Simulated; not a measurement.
Stress against strain in ScAs

```
CELL_PARAMETERS angstrom
0.00000 2.74350 2.74350
2.74350 0.00000 2.74350
2.74350 2.74350 0.00000
ATOMIC_POSITIONS crystal
Sc 0.00000 0.00000 0.00000
As 0.50000 0.50000 0.50000
```

Atoms are numbered in the order listed.

The geometry is COD entry 9008711, unchecked; take it as a test cell. It differs from other determinations.

Theory: DFT, LDA, all-electron LAPW, scalar-relativistic.

Settings: a Γ-centred 10×10×10 k mesh, Fermi–Dirac smearing of 0.03 eV, basis error target 0.5 meV/atom, no spin polarisation.

The strain is applied along the Cartesian axes of the cell as listed (γ is the engineering shear, twice εxy = εyz = εzx). Fractional coordinates are held (clamped ions).

σ is the change of stress from the unstrained cell, whose pressure is -6.31 GPa (positive in compression); in σ tension is positive, so slopes are stress–strain coefficients at that pressure. In a metal the k mesh adds noise.

Only quantities that a quadratic follows smoothly over the whole series are listed; rougher ones are left out.

```csv
γ,σxy (GPa)
-0.0200,-0.80
-0.0100,-0.38
0.0000,0.00
0.0200,0.80
```

**Question.** Fit the series and read off the stiffness at zero strain.

**Answer.** Least-squares fits y = p0 + p1 x + p2 x² to the rows give σxy (GPa): p1 = 39.9, p2 = -18. So C44 (clamped ions) = 40 GPa.

**Question.** One run, at γ = 0.0100, is withheld. Predict its row.

**Answer.** The fits give 0.41; the run gave 0.38.

Time and hardware: 5 timed runs behind this (inputs of 2 atoms) took 23 to 27 s of wall time each (median 27 s), on one thread of Arm Neoverse V2. Launch command: `dft run input.yaml --threads 1 --pin off --max-ram 3072MiB --backend cpu --events-out ev --progress --plain --runs-dir out`. The hosts were shared, and the program was a development build.
